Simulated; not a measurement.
# Li2S: the effect of functional

The system is Li2S.

```
CELL_PARAMETERS angstrom
0.00000 2.78643 2.78643
2.78643 0.00000 2.78643
2.78643 2.78643 0.00000
ATOMIC_POSITIONS crystal
S 0.00000 0.00000 0.00000
Li 0.75000 0.75000 0.75000
Li 0.25000 0.25000 0.25000
```

The cell isn't the ideal one: volume scaled by 0.94.

Alike in all runs:

| Property | Result |
| --- | --- |
| Program | unnamed code |
| Task | single point |
| Potentials or basis | all-electron LAPW, scalar-relativistic |
| Cutoff | 159 eV (chosen from the basis error) |
| Basis error allowed | 0.002 eV/atom |
| k mesh | 8 × 8 × 8 |
| Occupations | fermi-dirac, width 0.05 eV |
| Spin | no spin polarisation |

```tsv
functional	gap on the mesh (eV)	pressure (GPa)
LDA	?	?
PBEsol	3.17	2.0
r2SCAN	3.83	3.0
```

Problem. What does the run with functional LDA give?

Solution. gap on the mesh 3.12 eV; pressure -0.1 GPa.

A k mesh can miss the band edges.

Wall times with 3 atoms in the input: PBEsol single point, 1.1 s; r2SCAN single point, 1.7 s; LDA single point, 2.3 s. They ran on 2 threads of AMD EPYC 7R13 (Zen 3). The times give a sense of scale, and aren't a controlled comparison. The hosts were shared, and the program was a development build.
